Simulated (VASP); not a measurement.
The system is CaHBr.

```
Br Ca H
1.0
     3.85800    0.00000    0.00000
     0.00000    3.85800    0.00000
     0.00000    0.00000    7.91100
Br Ca H
2 2 2
Direct
  0.50000 0.00000 0.33000
  0.00000 0.50000 0.67000
  0.50000 0.00000 0.86000
  0.00000 0.50000 0.14000
  0.50000 0.50000 0.00000
  0.00000 0.00000 0.00000
```

Base run:

* Program: VASP 6.6.1
* Functional: HSE03
* Potentials or basis: VASP PAW PBE potentials, release 64 (Br, Ca_sv, H)
* Cutoff: 520 eV
* k mesh: 4 × 4 × 2
* Occupations: gaussian, width 0.02 eV
* Spin: no spin polarisation

Its results: band gap on the k mesh 4.63 eV, indirect (least direct gap 5.07 eV); pressure 1.2 GPa; largest force 1.255 eV/Å.

Task: The run is repeated on the same cell with these changes: functional from HSE03 to HSE06. What comes out?

Result: Band gap on the k mesh 4.88 eV, indirect (least direct gap 5.32 eV); pressure 1.2 GPa; largest force 1.263 eV/Å.

Caveats: the PAW data sets were made with another functional, which shifts forces and pressure a little.

Wall times with 6 atoms in the input: HSE03 band structure, 15 min; HSE06 band structure, 16 min. They ran on 4 MPI ranks of AMD EPYC 9R45 (Zen 5). Launch command: `mpirun -np 4 vasp_std > vasp.out`. The times give a sense of scale, and aren't a controlled comparison. The hosts were shared with other jobs, which can slow a run.
